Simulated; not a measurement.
RhPb:

```
Pb Rh
1.0
     5.67800    0.00000    0.00000
    -2.83900    4.91729    0.00000
     0.00000    0.00000    4.42800
Pb Rh
3 3
Direct
  0.00000 0.00000 0.00000
  0.66667 0.33333 0.50000
  0.33333 0.66667 0.50000
  0.00000 0.50000 0.00000
  0.50000 0.50000 0.00000
  0.50000 0.00000 0.00000
```

```yaml
Program: an electronic-structure code
Task: relaxation of cell and atoms
Functional: r2SCAN
Potentials_or_basis: built-in PAW
Cutoff: "500 eV (not typed: the program's choice for these potentials)"
k_mesh: 6 × 6 × 6
Occupations: fermi-dirac, width 0.05 eV
Spin: no spin polarisation
```

At the start: volume 20.61 Å³/atom.

Question: Where does the relaxation end?

Answer: It ends after 4 steps and the volume is 20.96 Å³/atom (+1.7 %); space group P6/mmm (No. 191, to 0.05 Å).

The path:
```tsv
step	energy change (eV)	largest force (eV/Å)	volume (Å³)
1	0.0000	0.0000	123.63
2	-0.0143	0.0000	125.89
3	-0.0143	0.0000	125.76
4	-0.0146	0.0000	125.76
```

Final structure:
```xyz
6
Lattice="5.7069 0.0000 0.0000 -2.8534 4.9423 0.0000 0.0000 0.0000 4.4586" Properties=species:S:1:pos:R:3 pbc="T T T"
Pb    0.0000    0.0000    0.0000
Pb    2.8534    1.6474    2.2293
Pb    0.0000    3.2949    2.2293
Rh   -1.4267    2.4711    0.0000
Rh    1.4267    2.4711    0.0000
Rh    2.8534    0.0000    0.0000
```

Caveat: the plane-wave basis is chosen anew once the cell has moved, so the energies of steps on either side of that aren't comparable; the PAW data sets come from PBE, with cores solved anew for the run's functional, which leaves a small shift of forces and pressure.

Cost: the r2SCAN cell relaxation behind this (6 atoms in its input) took 80 s (wall time) on 2 threads of Arm Neoverse V2, with a peak memory of 0.87 GiB. The command was `dft run input.yaml --threads 2 --pin off --max-ram 5632MiB --backend cpu --events-out ev --progress --plain --runs-dir out`. The host was shared, and the program was a development build.
